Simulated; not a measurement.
Starting structure, Si put at a top P site (AlP, F-43m (No. 216), (1 1 0) face):

```
CELL_PARAMETERS angstrom
3.87390 0.00000 0.00000
0.00000 5.47852 0.00000
0.00000 0.00000 24.81085
ATOMIC_POSITIONS crystal
Al 0.50000 0.50000 0.34259
P 0.00000 0.25000 0.34259
Al 0.00000 0.00000 0.42066
P 0.50000 0.75000 0.42066
Al 0.50000 0.49928 0.50177
P 0.00000 0.25217 0.49921
Al 0.00000 0.93001 0.55960
P 0.50000 0.72521 0.58275
Si 0.50000 0.72521 0.67061
```

These are results of an electronic-structure code, DFT r2SCAN, scalar-relativistic, plane waves, PAW, not measurements. Settings: cutoff 500 eV, Γ-centred mesh 7×5×1 on the computed 9-atom cell, Gaussian smearing of 0.05 eV; collinear spin from starting moments 0 0 0 0 0 0 0 0 2 μB. A dipole correction removes the field between periodic images along c.

Atoms 1, 2, 3, 4 (counted from 1) are held. The cell is fixed. Force threshold 0.03 eV/Å.

Q: Where does it end?

A: The energy falls by 1.168 eV in 11 steps, to:

```
CELL_PARAMETERS angstrom
3.87390 0.00000 0.00000
0.00000 5.47852 0.00000
0.00000 0.00000 24.81085
ATOMIC_POSITIONS crystal
Al 0.50000 0.50000 0.34259
P 0.00000 0.25000 0.34259
Al 0.00000 0.00000 0.42066
P 0.50000 0.75000 0.42066
Al 0.50000 0.48830 0.49778
P 0.00000 0.24467 0.49938
Al 0.00000 0.99711 0.57667
P 0.50000 0.72101 0.57850
Si 0.50000 0.99044 0.64685
```

The end is the local minimum or symmetric point that this start leads to. The slab is only 5.8 Å thick, so the energy isn't converged with thickness.

Cost: 1 run of about 28 core-minutes, on Intel Xeon Processor @ 2.70GHz (shared hosts).